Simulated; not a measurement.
This input for EuAl2Ga2 was spoiled on purpose:

```yaml
crystal:
  lattice:
    - [-2.1392583574, 2.1392583574, 5.4468811532]
    - [2.1392583574, -2.1392583574, 5.4468811532]
    - [2.1392583574, 2.1392583574, -5.4468811532]
  atoms:
    - { symbol: Al, position: [0.75, 0.25, 0.5] }
    - { symbol: Al, position: [0.25, 0.75, 0.5] }
    - { symbol: Eu, position: [0.0, 0.0, 0.0], spin: 7.0 }
    - { symbol: Ga, position: [0.6139781955, 0.6139781955, 0.0] }
    - { symbol: Ga, position: [0.3860218045, 0.3860218045, 0.0] }
basis:
  ecutwfc: "520 ev"
  ecutrho_ratio: 4
kpoints:
  mp_grid: { grid: [10, 10, 10] }
hamiltonian:
  xc: r2scan
scf:
  occupations: { method: gaussian, width: 0.05 }
  max_iter: 75
output:
  forces: true
  stress: true
magnetization:
  spin_polarized: true
```

Launched as:
```sh
dft run input.yaml --threads 4 --pin off --max-ram 7168MiB --backend cpu --events-out ev --progress --plain --runs-dir out
```

Task: What is wrong with it?

Result: A cutoff in the wrong unit. Against the sound input: basis.ecutwfc: 500 → "520 ev" (the cap on iterations is only a precaution).

What the program printed:

```
Error: YAML parse error: error: line 13 column 12: unknown unit factor `ev` — a unit is read by its exact case: `eV` is a unit here, `ev` is not
  --> <input>:13:12
   |
```

The input was refused before any iteration. Run time: 0.02 s on 4 threads of Arm Neoverse V2, on a shared host, peak memory 0.021 GiB. The run before the change (r²SCAN, 500 eV, 10×10×10 mesh) gave:

```tsv
run	P (GPa)	gap on the mesh (eV)	cell moment (μB)	largest force component (eV/Å)
sound	0.0	metal	7.08	0.004
```

The two runs also differ in their start: the sound one had the moments 0.00, 0.00, 7.53, 0.00, 0.00 μB typed, and went on from the state of an earlier run.

The chain of runs began from a structure of the Materials Project database, expanded in volume; all values here are this work's own. Such entries can be computed or ordered models and not known phases.

Of that run: Without a U the 4f levels of Eu lie too near the Fermi level, so their share of the states there, and what hangs on it, is overstated. The run wasn't fully tested for a lower electronic state. No antiparallel order was tried.
